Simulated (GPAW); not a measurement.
Runs of GPAW 26.7.0 on Hf. The structure is hexagonal, space group P6/mmm (No. 191). Conventional cell: a = 4.962 Å, b = 4.962 Å, c = 3.086 Å, α = 90.00°, β = 90.00°, γ = 120.00°. Hf (site symmetry 6/mmm) is surrounded by 14 Hf at 3.09 to 3.25 Å. Around Hf (site symmetry -6m2) lie 11 Hf at 2.87 to 3.25 Å. This isn't the form of Hf at room conditions, which is hcp.

```tsv
task	level	potentials or basis	cell	k mesh	optimizer	fmax	max steps	convergence	band path	gap on the mesh (eV)	pressure (GPa)	relaxed volume (Å³/atom)
single point	PBEsol	PAW data sets generated in the run's folder for this functional, pw	as given	6 × 6 × 9	-	-	-	-	-	none	-2.2	-
relaxation of cell and atoms	PBEsol+D3(BJ)	PAW data sets generated in the run's folder for this functional, pw	relaxed	5 × 5 × 6	BFGS	0.02 eV/Å	60	density=1e-05 forces=0.0001	-	none	0.0	20.73
relaxation of cell and atoms	PBEsol+D3	PAW data sets generated in the run's folder for this functional, pw	relaxed	5 × 5 × 6	BFGS	0.02 eV/Å	60	density=1e-05 forces=0.0001	-	none	0.0	20.85
band structure	LDA	the program's PAW data sets (release 1.2.1) made for this functional, pw	as given	5 × 5 × 7	-	-	-	-	GMKGALHA,LM,KH	-	(a)	-
```

Alike in all rows: no spin polarisation; cutoff (eV) 600; smearing fermi-dirac 0.05 eV.

Task: Fill in the values left out.

Result: (a) -6.6.

Caveats: the real-space grid changes only in steps as the cell moves (some runs); pairwise dispersion overbinds metals, which lowers pressure and volume (some runs).

A k mesh can miss the band edges, and the runs leave out spin-orbit coupling on Hf.

A gap of «none» marks a metal or a gap under the smearing width.

Not every run made on this cell is shown here.

Wall time of the runs with 3 atoms in the input: PBEsol single point, 53 s; LDA band structure, 2 min; PBEsol+D3 cell relaxation, 2.1 min; PBEsol+D3(BJ) cell relaxation, 2.3 min. They ran on one thread of Arm Neoverse V1 or Arm Neoverse V2. The times give a sense of scale, and aren't a controlled comparison. The hosts were shared, so the times are rough.
